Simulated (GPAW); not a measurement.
Runs of GPAW 26.7.0 on TiSe2. The structure is trigonal, space group P-3m1 (No. 164). The conventional cell has a = 3.536 Å, b = 3.536 Å, c = 6.004 Å, α = 90.00°, β = 90.00°, γ = 120.00°. Se (site symmetry 3m) is surrounded by 3 Ti at 2.55 Å. Ti (site symmetry -3m) has 6 Se at 2.55 Å as nearest neighbours. 

```tsv
task	level	potentials or basis	spin	cell	optimizer	fmax	max steps	band path	band points	gap on the mesh (eV)	pressure (GPa)	relaxed volume (Å³/atom)	largest force (eV/Å)
relaxation of cell and atoms	PW91+D3(BJ)	PAW data sets generated in the run's folder for this functional, pw	off	relaxed	LBFGS	0.05 eV/Å	60	-	-	none	-0.1	21.18	0.01
band structure	PW91	PAW data sets generated in the run's folder for this functional, pw	SOC, no magnetisation	as given	-	-	-	GMKGALHA,LM,KH	100	-	(a)	-	(b)
band structure	LDA	the program's PAW data sets (release 1.2.1) made for this functional, pw	SOC, no magnetisation	as given	-	-	-	GMKGALHA,LM,KH	100	-	-4.8	-	0.23
relaxation of cell and atoms	revPBE+D4	the program's PAW data sets (release 1.2.1) made for this functional, pw	off	relaxed	BFGS	0.05 eV/Å	60	-	-	none	0.2	20.64	0.03
```

Alike in all rows: k mesh 6 × 6 × 3; cutoff (eV) 600; smearing fermi-dirac 0.05 eV.

Task: Estimate the missing entries.

Result: (a) 1.3; (b) 0.11.

Caveats: the real-space grid changes only in steps as the cell moves (some runs); spin-orbit coupling was added after a scalar SCF, so levels and gaps hold it while energy, forces, pressure and moments don't (some runs); this program's spin-orbit splittings come out too wide for heavy elements (some runs); this functional lacks dispersion, which binds the layers, so the pressure and a relaxed spacing across them are unreliable (some runs).

A k mesh can miss the band edges, and rows without SOC leave out spin-orbit coupling on Se.

A gap of «none» marks a metal or a gap under the smearing width.

Runs at the PBE level aren't shown here.

Wall time of the runs with 3 atoms in the input: PW91+D3(BJ) cell relaxation, 46 s; LDA band structure, 48 s; PW91 band structure, 53 s; revPBE+D4 cell relaxation, 3.6 min. They ran on one thread of various AMD EPYC and Intel Xeon processors. Each time covers all that its run computed. The hosts were shared with other jobs, which can slow a run.
